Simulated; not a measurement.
**One structure, 5 elements: LiCl, NaCl, KCl, RbCl, CsCl**

Plane-wave DFT with scalar-relativistic PAW potentials, cutoff 420 eV, Γ-centred meshes chosen by cell and gap, Gaussian smearing with energies taken to zero width. Every cell was relaxed (cell and atoms) in a run of its own, within the symmetry of its start. Functional: PBE+D3(BJ).

All members share space group Fm-3m and the same sites; only the element on one set of sites changes (Li, Na, K, Rb, Cs). Members needn't be the stable form of their composition. Energies over the elements, where given, are against the elements' standard states in the same functional (H₂, N₂, O₂ and halogens uncorrected, Hg as a solid). The first member:

Space group Fm-3m (No. 225). a = 5.037 Å, b = 5.037 Å, c = 5.037 Å, α = 90.00°, β = 90.00°, γ = 90.00°
```json
{"atom": "Li", "site": "4a", "symmetry": "m-3m", "x": "0.0000", "y": "0.0000", "z": "0.0000"}
{"atom": "Cl", "site": "4b", "symmetry": "m-3m", "x": "0.5000", "y": "0.0000", "z": "0.0000"}
```

```tsv
compound	V (Å³/atom)	a (Å)	gap on mesh (eV)
LiCl	15.97	5.037	6.66
KCl	30.73	6.264	5.24
RbCl	35.73	6.587	4.99
CsCl	42.28	6.967	4.97
```

**Question.** Predict the member with Na.

**Answer.** V (Å³/atom) 21.67, a (Å) 5.575, gap on mesh (eV) 5.24. Interpolating linearly in period between Li and K would give 23.35 Å³/atom (7.8 % too large) and a gap of 5.95 eV. Over the whole series the volume grows at each step down the group; the gap narrows.

Spin-orbit coupling is left out, which matters for the bands of heavy elements.

Time and hardware: 7 timed runs behind this (PBE+D3(BJ) cell relaxation) took 1.4 to 12 s of wall time each (median 8.5 s), on 1 to 4 threads of various AMD EPYC, Arm Neoverse and Intel Xeon processors. Launch command of the longest: `dft run input.yaml --threads 1 --pin off --max-ram 2560MiB --backend cpu --events-out ev --progress --plain --runs-dir out`. The hosts were shared with other jobs. The program was a development build.
